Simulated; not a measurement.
Response properties of InTe (Fm-3m)

Conventional cell: a = 6.157 Å, b = 6.157 Å, c = 6.157 Å, α = 90.00°, β = 90.00°, γ = 90.00°. Around In (atom 1) lie 6 Te at 3.08 Å. Te (atom 2) is surrounded by 6 In at 3.08 Å.

The program runs use the cell relaxed by PAW under their functional.

Q: What do its conduction electrons give? (PBEsol, all-electron LAPW, scalar-relativistic; a = 6.157 Å; k mesh 12×12×12, fine mesh 16×16×16, Fermi-Dirac smearing of 0.050 eV, basis error target 1 meV/atom)

A: Fermi-surface sums: N(E_F) = 0.40 states/eV/atom, ħω_p (r.m.s. of x, y, z) = 6.8 eV, Fermi speed = 1.12×10⁶ m/s.

Q: How stiff is it? (PBEsol, all-electron LAPW, scalar-relativistic; a = 6.163 Å; k mesh 14×14×14, strains of ±0.005, Fermi-Dirac smearing of 0.100 eV, basis error target 1 meV/atom)

A: Elastic moduli (Hill averages, relaxed ions; θ_D from sound speeds over directions): B = 47.8 GPa, G = 15.0 GPa, C11 = 81.4 GPa, C44 = 10.5 GPa, ν = 0.358, θ_D = 158 K.

Q: How does it vibrate? (PBEsol, all-electron LAPW, scalar-relativistic; a = 6.160 Å; k mesh 10×10×10, Fermi-Dirac smearing of 0.100 eV, basis error target 1 meV/atom; q mesh 2×2×2)

A: Harmonic phonons by finite displacements (negative means unstable): highest mode = 122 cm⁻¹, lowest at L = 83.4 cm⁻¹, lowest at X = 33.9 cm⁻¹, highest at Γ = 88.5 cm⁻¹.

Caveats: these sums move with the mesh, by several per cent and more for small sheets (Fermi surface); responses of metals move with mesh and smearing (moduli, phonons); the softest shear constant rests on one k mesh, and a soft shear can herald a distortion on cooling (moduli).

Wall-clock times, where recorded: PBEsol band structure (2 atoms), 89 s on one thread of Intel Xeon 6975P-C (Granite Rapids); PBEsol elastic-constant run (2 atoms), 4.3 min on one thread of Intel Xeon Platinum 8488C (Sapphire Rapids); PBEsol phonon run, 16 min on one thread of Arm Neoverse V2. The times give a sense of scale, and aren't a controlled comparison. The hosts were shared, so the times are rough. The program was a development build.
